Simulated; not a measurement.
Crystal: InAu3.

```xyz
4
Lattice="3.1606 0.0000 0.0000 -1.5803 2.7372 0.0000 0.0000 0.0000 9.0576" Properties=species:S:1:pos:R:3 pbc="T T T"
Au    0.0000    1.8248    6.8077
Au    0.0000    1.8248    2.2499
Au    1.5803    0.9124    4.5288
In    1.5803    0.9124    0.0000
```

The cell comes from a database or a generator and needn't be the stable form of this composition.

Program: an electronic-structure code. Alike in all runs: task band structure; potentials or basis all-electron LAPW, scalar-relativistic; no spin polarisation; cell as given; k mesh 10 × 10 × 3; cutoff (eV) 224; smearing fermi-dirac 0.05 eV; basis error allowed 0.002 eV/atom.

Order these runs on this cell by their pressure, lowest first.
A. level r2SCAN
B. level PBEsol
C. level LDA

C (-10.8 GPa), B (-7.3 GPa), A (-3.8 GPa).

Not every run made on this cell is shown here.

Timing: 3 timed runs behind this (inputs of 4 atoms) took 2.4 to 2.8 min of wall time each, on 2 threads of AMD EPYC (Zen 3). The hosts were shared, so the times are rough. The program was a development build.
